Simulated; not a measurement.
## GeS₂: computed properties

All numbers below come from an electronic-structure code, DFT PBE+D3(BJ), scalar-relativistic, plane waves, PAW.

Plane waves to 420 eV, a k mesh through Γ of 8×8×4 on the computed 6-atom cell and Gaussian smearing (0.02 eV); no spin polarisation.

The structure is relaxed at this level of theory with its symmetry kept. This form isn't the usual stable structure of the compound.

```cif
data_structure
_symmetry_space_group_name_H-M 'P 1'
_symmetry_Int_Tables_number 1
_cell_length_a 3.4858
_cell_length_b 3.4858
_cell_length_c 10.8433
_cell_angle_alpha 90.000
_cell_angle_beta 90.000
_cell_angle_gamma 90.000
_cell_volume 131.75
loop_
_atom_site_label
_atom_site_type_symbol
_atom_site_fract_x
_atom_site_fract_y
_atom_site_fract_z
_atom_site_occupancy
Ge1 Ge 0.00000 0.00000 0.50000 1
Ge2 Ge 0.50000 0.50000 0.00000 1
S1 S 0.00000 0.50000 0.86866 1
S2 S 0.00000 0.50000 0.36866 1
S3 S 0.50000 0.00000 0.63134 1
S4 S 0.50000 0.00000 0.13134 1
```

**Question.** Kohn–Sham band gap?

**Answer.** 1.05 eV.

**Question.** Löwdin character of the top 1 eV of the valence band?

**Answer.** S 3p 97 %.

**Question.** Löwdin character of the lowest 1 eV of the conduction band?

**Answer.** S 3p 47 %, Ge 4s 30 %, Ge 4p 10 %, unprojected 6 %.

**Question.** Bader charges (e)?

**Answer.** Ge (2 in the cell) 1.30, S (4 in the cell) -0.65.

Run time: a run of the PBE+D3(BJ) single point behind this (6 atoms in its input) took 2.1 min of wall time on one thread of Intel Xeon Platinum 8259CL (Skylake/Cascade Lake), with a peak memory of 0.69 GiB. Launch command: `dft run input.yaml --threads 1 --pin off --max-ram 2560MiB --backend cpu --events-out ev --progress --plain --runs-dir out`. The host was shared, and the program was a development build.
